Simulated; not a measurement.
The system is GeI2.

```
I Ge
1.0
     4.13000    0.00000    0.00000
    -2.06500    3.57668    0.00000
     0.00000    0.00000    6.79000
I Ge
2 1
Direct
  0.66667 0.33333 0.75000
  0.33333 0.66667 0.25000
  0.00000 0.00000 0.00000
```

- Program: an electronic-structure code
- Task: relaxation of cell and atoms
- Functional: LDA
- Potentials or basis: built-in PAW
- Cutoff: 420 eV (not typed: the program's choice for these potentials)
- k mesh: 8 × 8 × 4
- Occupations: fermi-dirac, width 0.05 eV
- Spin: no spin polarisation

At the start: volume 33.43 Å³/atom.

Problem. How do energy, volume and symmetry change on relaxing?

Solution. It ends after 6 steps and the volume is 32.97 Å³/atom (-1.4 %); space group P-3m1 (No. 164, to 0.05 Å).

The path:
```
step  energy change (eV)  largest force (eV/Å)  volume (Å³)
   1              0.0000                0.2161       100.30
   2             -0.0041                0.1859        97.95
   3             -0.0118                0.0030        99.31
   4             -0.0123                0.0012        99.15
   5             -0.0125                0.0003        98.92
   6             -0.0122                0.0003        98.92
```

Final structure:
```yaml
crystal:
  lattice:
    - [4.14635, 0.00000, 0.00000]
    - [-2.07318, 3.59085, 0.00000]
    - [0.00000, 0.00000, 6.64419]
  atoms:
    - { symbol: I, position: [0.66667, 0.33333, 0.74031] }
    - { symbol: I, position: [0.33333, 0.66667, 0.25969] }
    - { symbol: Ge, position: [0.00000, 0.00000, 0.00000] }
```

Caveat: the plane-wave basis is chosen anew once the cell has moved, so the energies of steps on either side of that aren't comparable; the PAW data sets come from PBE, with cores solved anew for the run's functional, which leaves a small shift of forces and pressure.

The LDA cell relaxation behind this (3 atoms in its input) needed 18 s of wall time on 2 threads of Arm Neoverse V1, with a peak memory of 0.41 GiB. Command: `dft run input.yaml --threads 2 --pin off --max-ram 5632MiB --backend cpu --events-out ev --progress --plain --runs-dir out`. The host was shared, so the time is rough. The program was a development build.
